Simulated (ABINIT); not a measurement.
Runs of ABINIT 10.8.3 (patched build) on SrFeO3. Symmetry: Pm-3m, No. 221, cubic system. Conventional cell: a = 3.829 Å, b = 3.829 Å, c = 3.829 Å, α = 90.00°, β = 90.00°, γ = 90.00°. Around Sr (site symmetry m-3m) lie 12 O at 2.71 Å. Fe (site symmetry m-3m) is surrounded by 6 O at 1.91 Å. O (site symmetry 4/mmm) has 2 Fe at 1.91 Å as nearest neighbours. The cell is a database's computed one.

```tsv
level	potentials or basis	k mesh	cutoff (eV)	fine-grid cutoff	gap on the mesh (eV)	pressure (GPa)	moment (μB)
PBE	JTH PAW PBE v2.0	3 × 3 × 3	707	1306.15 eV	none	(b)	3.48
PBE	JTH PAW PBE v2.0	4 × 4 × 4	707	1306.15 eV	none	(a)	3.38
LDA	JTH PAW LDA v2.0	4 × 4 × 4	626	1224.51 eV	none	-	3.37
LDA	JTH PAW LDA v2.0	3 × 3 × 3	626	1224.51 eV	none	-	3.48
PBEsol	JTH PAW PBE v2.0	3 × 3 × 3	707	1306.15 eV	none	-6.4	3.48
```

Alike in all rows: task single point; spin collinear, ferromagnetic start; cell as given; smearing fermi-dirac 0.05 eV; the mesh is coarse, so values aren't converged.

Q: Fill in the values left out.

A: (a) 0.7; (b) 0.6.

Caveats: all runs use coarse meshes; a cell with one magnetic atom can't hold antiferromagnetic order, which such compounds often take; semilocal functionals often make such compounds metallic where correlation or magnetic order opens a gap, which also shifts bond lengths; the PAW data sets were made with another functional, which shifts forces and pressure a little (some runs).

A k mesh can miss the band edges, and the runs leave out spin-orbit coupling on Sr.

A gap of «none» marks a metal or a gap under the smearing width.

Wall times with 5 atoms in the input: LDA single point (2 runs), 50 to 95 s each; PBE single point (2 runs), 87 s to 2.6 min each; PBEsol single point, 2.9 min. They ran on one thread of Arm Neoverse N1. Launch command: `abinit run.abi > log 2>&1`. The times give a sense of scale, and aren't a controlled comparison. The hosts were shared with other jobs.
